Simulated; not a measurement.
**Graphite: B3LYP at the BLYP geometry**

Aim: see what exact exchange does to the levels, and what it costs. Spin polarisation is left out. The cell comes from an earlier BLYP relaxation. Exact exchange is dear, so the k-mesh is coarse, and BLYP is run on the same mesh for comparison.

Computed with an electronic-structure code (DFT, plane waves (420 eV) with PBE-made PAW files, scalar-relativistic; functionals as named at each step, unless a step says otherwise).

**Experimental background.**

The room-temperature lattice constants, quoted from earlier experiment, are a = 2.462 Å and c = 6.707 Å [6]. X-ray diffraction on SP-1 graphite powder gives a layer spacing of 3.36 Å [8], within 0.01 Å of half that c. A static calculation should be compared with a shorter c: cooling to low temperature removes roughly 0.04 Å, and zero-point motion accounts for a further small expansion. The in-plane constant hardly changes on cooling.

The interlayer energy scatters widely, partly because its definition varies. Thermal desorption of polyaromatic hydrocarbons gives a binding energy of 52 ± 5 meV per carbon atom, which the source identifies with the interlayer cohesive energy; it derives a cleavage energy of 61 ± 5 meV/atom from this [7]. Earlier results quoted there are 43 ± 5 meV/atom from heats of wetting and 35 meV/atom from the radial deformation of multi-wall nanotubes [7]. All these routes are indirect.

Force microscopy at 22 °C in ambient air gives average cohesion energies of 0.328 ± 0.028 J/m² for normal separation and 0.361 ± 0.014 J/m² for shear; the source suggests that friction may slightly raise the shear value [4]. Earlier measurements on micrometre-sized square mesas, quoted there, gave 0.35 and 0.37 ± 0.01 J/m², while one on much smaller circular mesas was about a third lower [4]. Energies of 0.33 to 0.37 J/m² correspond to roughly 54 to 61 meV per surface atom. They belong beside a calculated cleavage energy, not the slightly smaller cost of removing one layer.

Inelastic x-ray scattering on a single crystallite of a natural flake, with a total resolution of 3 meV, places the E2g LO mode at 196.0 meV and the B2g out-of-plane optical mode at 107.6 meV, both near Γ [3]. The out-of-phase layer mode ZO′ lies at 13.6 and 23.3 meV at 0.16 and 0.4 of the way from Γ to M [3]. Extrapolation to Γ falls about 3 meV below the 15.7 meV quoted from neutron scattering, which the source regards as agreement [3]. The two finite-wavevector points make the more direct test of a calculated dispersion.

For the electronic structure, valence-band photoemission from HOPG shows features near 3.0 eV (2p-π), 6.0 eV (2p-σ+π), 8.0 eV (2p-σ) and 10.0 eV (2s-σ) [9]. These suit comparison with a cross-section-weighted density of states, not with band energies at a single k-point. The C 1s binding energy is 284.4 ± 0.05 eV [2]. Room-temperature absorption at the carbon K edge of HOPG has π* and σ* resonances around 285 and 292 eV [5]; the core hole pulls spectral weight to lower energy than in the ground-state density of empty states.

Ellipsometry on HOPG at 23 K and 543.5 nm gives n = 2.645 ± 0.030 and k = 0.964 ± 0.037 [1]. The source lists literature values from 2.15 to 2.73 for n and from 0.57 to 1.94 for k, so k in particular is poorly settled. These are effective isotropic constants, so neither should be equated with a calculated in-plane component.

Sources

[1] "Ellipsometry with polarisation analysis at cryogenic temperatures inside a vacuum chamber" (2013, arXiv:1307.5879)
[2] "Highly Boron-Doped Graphite and Diamond Synthesized From Adamantane and Ortho-Carborane under High Pressure" (2021, arXiv:2108.04709)
[3] "The phonon dispersion of graphite by inelastic x-ray scattering" (2007, arXiv:0705.2418)
[4] "Direct measurements of interfacial adhesion in 2D materials and van der Waals heterostructures in ambient air" (2020, doi:10.1038/s41467-020-19411-7)
[5] "Defect-induced magnetism in graphite through neutron irradiation" (2014, arXiv:1410.1308)
[6] "Defect topology and annihilation by cooperative cascading movement of atoms in highly neutron irradiated graphite" (2020, arXiv:2002.05975)
[7] "The interlayer cohesive energy of graphite from thermal desorption of polyaromatic hydrocarbons" (2003, arXiv:cond-mat/0308451)
[8] "Reversible Fluorination of Graphene: towards a Two-Dimensional Wide Bandgap Semiconductor" (2010, arXiv:1005.0113)
[9] "Chemical Modification of Graphene Oxide by Nitrogenation: An X-ray Absorption and Emission Spectroscopy Study" (2017, doi:10.1038/srep42235)

This is context; the session makes no direct comparison.

**1. The system as given**

The structure is hexagonal, space group P6_3/mmc (No. 194). The conventional cell has a = 2.474 Å, b = 2.474 Å, c = 11.787 Å, α = 90.00°, β = 90.00°, γ = 120.00°. Around C (site symmetry -6m2) lie 3 C at 1.43 Å.

Structure file:

```
CELL_PARAMETERS angstrom
2.47377 0.00000 0.00000
-1.23688 2.14235 0.00000
0.00000 0.00000 11.78749
ATOMIC_POSITIONS crystal
C 0.00000 0.00000 0.25000
C 0.00000 0.00000 0.75000
C 0.33333 0.66667 0.25000
C 0.66667 0.33333 0.75000
```

**2. BLYP on the coarse mesh**

The run with BLYP.

File input.yaml:

```yaml
crystal:
  lattice:
    - [2.4737679664, 0.0, 0.0]
    - [-1.2368839832, 2.142345902, 0.0]
    - [0.0, 0.0, 11.7874884363]
  atoms:
    - { symbol: C, position: [1.0, 1.0, 0.25] }
    - { symbol: C, position: [0.0, 0.0, 0.75] }
    - { symbol: C, position: [0.3333333333, 0.6666666667, 0.25] }
    - { symbol: C, position: [0.6666666667, 0.3333333333, 0.75] }
hamiltonian:
  xc: blyp
  pseudopotentials:
    kind: paw
    paw:
      C: "pseudopotentials/C.paw"
basis:
  ecutwfc: 420
  fft_grid_basis: typed
kpoints:
  mp_grid: { grid: [8, 8, 2], shift: [0, 0, 0] }
magnetization:
  spin_polarized: false
scf:
  occupations: { method: fermi_dirac, width: 0.1 }
```

Log, shortened:

```text
Warning: RAYON_NUM_THREADS=4 ignored (pool sized by the plan → 4); use --threads N
[...]
Pseudopotentials: kind: paw
Pseudopotential: C, paw, valence charge 4, recommended cutoff 420 eV (normal), <dir>
Functional definition: BLYP
[...]
Crystal: 4 atoms, lattice volume = 62.470 Å³
Basis set: ecut = 420 eV, 1173 PW (Γ), exchange–correlation on 36×36×160 points (8 copies of the dense FFT grid, shifted against one another)
Bands: 12, of which v1, the nominal top of the filled ones, is band 8 counted from 1 (7 counted from 0)
Symmetry: 24 space group operations
Space group: P63/mmc (ITA 194), of the structure as read, at distance tolerance 4.0e-5 Å
k-points: 20 of 128
[...]
SCF iter   1: F=—  HF=-1007.236440 eV  |F-HF|=—  |Δ(HF+E_count)|=         —  Δρ=1.02e-2  dr2=4.39e-2  ethr=1.77e-3  ⟨swp⟩=5.3  Hψ=1453  notcnv=0
[...]
SCF iter   6: F=-1007.218245 eV  HF=-1007.218245 eV  |F-HF|=3.75e-8  |Δ(HF+E_count)|=   9.43e-8  Δρ=3.47e-6  dr2=3.46e-9  ethr=6.25e-10  ⟨swp⟩=1.4  Hψ=702  notcnv=0
[...]
SCF converged after 6 iterations
Free energy (F): -1007.218245 eV
[...]
E sigma→0 (E₀):  -1007.218221 eV
Entropy (-TS):   -0.000047 eV (-0.012 meV/atom)
Fermi energy:    2.416844 eV
[...]
```

Wall time 0.22 s (4 threads of an x86-64 CPU, shared host); peak memory 0.34 GiB.

**3. B3LYP, coarse mesh**

The run with B3LYP.

Changes to input.yaml since step 2:

```diff
@@ -11,3 +11,3 @@
 hamiltonian:
-  xc: blyp
+  xc: b3lyp
   pseudopotentials:
```

Log, shortened:

```text
Warning: RAYON_NUM_THREADS=4 ignored (pool sized by the plan → 4); use --threads N
[...]
[... 2 set-up lines as earlier in the session ...]
Functional definition: B3LYP
[...]
Crystal: 4 atoms, lattice volume = 62.470 Å³
Basis set: ecut = 420 eV, 1173 PW (Γ), exchange–correlation on 36×36×160 points (8 copies of the dense FFT grid, shifted against one another)
Bands: 12, of which v1, the nominal top of the filled ones, is band 8 counted from 1 (7 counted from 0)
[... 2 set-up lines as earlier in the session ...]
k-points: 20 of 128
[...]
SCF iter   1: F=—  HF=-1007.955417 eV  |F-HF|=—  |Δ(HF+E_count)|=         —  Δρ=9.76e-3  dr2=4.02e-2  ethr=1.77e-3  ⟨swp⟩=10.4  Hψ=1311  notcnv=0
[...]
SCF 1 stopped early in 3 iterations: F = -1007.938750 eV  dr2 = 9.47e-5
[...]
Frozen-core exchange: fock
[...]
hybrid outer 2: dexx = +3.855e-7 eV, tail = 5.81e-8 eV, Δε = 8.90e-4 eV (about 6.24e-5 eV left of the loop's levels)
hybrid SCF converged: 2 outer / 6 inner (+3 warm-up), last move |dexx| = 3.86e-7 eV, tail = 5.81e-8 eV
Stability not checked: this state was not tested for a lower state beside it, because the functional holds exact exchange (a hybrid, or Hartree-Fock), whose exchange loop this test does not read (fock_operator; see scf.lower_state_search)
Free energy (F): -1008.570894 eV
Frozen-core exchange: fock
[...]
E sigma→0 (E₀):  -1008.570894 eV
Entropy (-TS):   -0.000001 eV (-0.000 meV/atom)
Fermi energy:    2.174659 eV
[...]
--- Band table (eV; the first three rows and the last of 20) ---
  k-point 0: bands = ["-19.4959", "-19.4951", "-6.6549", "-6.6184", "-2.0724", "-2.0724", "-2.0722", "-2.0722", "5.3534", "6.8615"]
[...]
  guard bands above this table: 2 of the run's 12 bands. The solve was not asked for them (output.publish_guard_bands: true or output.eigenvalues: true publishes all)
```

It took 3.1 s on 4 threads of an x86-64 CPU, shared host; peak memory 1.1 GiB.

**4. Side by side**

| functional | gap on the mesh | Fermi energy (eV) | SCF cycles | exchange loops | CPU time |
| --- | --- | --- | --- | --- | --- |
| BLYP | 1.94 eV | 2.417 | 6 | - | 0.48 s |
| B3LYP | 2.77 eV | 2.175 | 9 | 2 | 10 s |

**5. What came out**

| quantity | value |
| --- | --- |
| BLYP: gap | 1.94 eV |
| B3LYP: gap | 2.77 eV |
| B3LYP: SCF cycles, exchange loops | 9, 2 |
| B3LYP: CPU time over that of BLYP | 21 |

**Reading.** Exact exchange widens the gap from 1.94 eV (BLYP) to 2.77 eV (B3LYP). The hybrid took 21 times as much CPU time as BLYP on the same settings. The exchange operator of B3LYP was renewed in 2 outer loops. The cell taken over is 77 % larger than the measured one (8.82 Å³/atom, COD); without dispersion its layers, chains or molecules have drifted apart, so it no longer stands for the bulk solid. Real carbon in this structure is a semimetal; the mesh holds no K point, where the bands touch, so this gap is an artefact of the mesh. The total energies in the logs cannot be compared from one functional to another.
